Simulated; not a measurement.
Cell and atoms are relaxed with the symmetry kept. Start:

Space group Fd-3m:1 (No. 227). a = 7.740 Å, b = 7.740 Å, c = 7.740 Å, α = 90.00°, β = 90.00°, γ = 90.00°
```
atom site symmetry x y z
  Ca    8a      -43m  0.2500  0.2500  0.2500
  Pd   16d      .-3m  0.3750  0.6250  0.3750
```

Theory: DFT PBE+D3(BJ), scalar-relativistic, plane waves, PAW.

Cutoff 420 eV; k points 8×8×8 on the computed 6-atom cell (Γ-centred); Gaussian smearing, width 0.10 eV; no spin polarisation.

What does it relax to?

The volume goes down by 0.86 Å³/atom to 18.46 Å³/atom, and the energy falls by 12.2 meV/atom. Final structure:
```
Ca Pd
1.0
     0.00000    3.81175    3.81175
     3.81175    0.00000    3.81175
     3.81175    3.81175    0.00000
Ca Pd
2 4
Direct
  0.75000 0.75000 0.75000
  0.50000 0.50000 0.50000
  0.12500 0.62500 0.12500
  0.12500 0.12500 0.62500
  0.62500 0.12500 0.12500
  0.12500 0.12500 0.12500
```

Run time: the PBE+D3(BJ) cell relaxation behind this (6 atoms in its input) took 55 s of wall time on one thread (processor not recorded). The program was a development build.
